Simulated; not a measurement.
# Two states of Ba2NiWO6

```
CELL_PARAMETERS angstrom
4.06772 4.06772 8.13543
8.13543 4.06772 4.06772
4.06772 8.13543 4.06772
ATOMIC_POSITIONS crystal
Ba 0.12500 0.12500 0.12500
Ba 0.62500 0.62500 0.62500
Ba 0.37500 0.37500 0.37500
Ba 0.87500 0.87500 0.87500
W 0.00000 0.00000 0.00000
W 0.50000 0.50000 0.50000
Ni 0.25000 0.25000 0.25000
Ni 0.75000 0.75000 0.75000
O 0.37650 0.87050 0.37650
O 0.87650 0.37050 0.87650
O 0.37650 0.37650 0.87050
O 0.87650 0.87650 0.37050
O 0.12350 0.62950 0.12350
O 0.62350 0.12950 0.62350
O 0.12350 0.12350 0.62950
O 0.62350 0.62350 0.12950
O 0.37050 0.87650 0.87650
O 0.87050 0.37650 0.37650
O 0.12950 0.62350 0.62350
O 0.62950 0.12350 0.12350
```

Method: PBE, with U_eff = 2.32 eV on Ni d (all-electron-ortho-atomic projectors); PAW, plane waves to 420 eV, 4×4×4 (shifted by 0.5, 0.5, 0.5 steps) mesh, fermi-dirac occupations (width 0.1 eV), atoms fixed.

State A: Ni7 up, Ni8 down (collinear spin). State B: Ni7 up, Ni8 up (collinear spin).

Task: Which state is lower, and how do they differ?

Result: State A is lower by 2.9 meV an atom at zero smearing.

```tsv
state	free energy (meV/atom)	largest moment in a small sphere (μB)	net moment (μB/cell)	gap on mesh (eV)	pressure (GPa)	largest force (eV/Å)
A	0.0	1.62	0.00	2.54	-4.6	2.13
B	2.9	1.64	4.00	2.13	-4.5	2.15
```

Origin: a database entry at a rescaled volume. Caveats: an odd or shifted mesh can miss the band edges, so this level's true gap may be smaller; no spin-orbit coupling, which can shift this gap by tenths of an eV; forces this large suggest misplaced atoms in the database entry; atoms or cell far from equilibrium; gaps of Fe, Co and Ni magnets come out low on these datasets.

Time and hardware: of two timed runs behind this (inputs of 20 atoms), the shorter needed 43 s of wall time and the longer 54 s, on 4 threads (processor not recorded). The program was a development build.
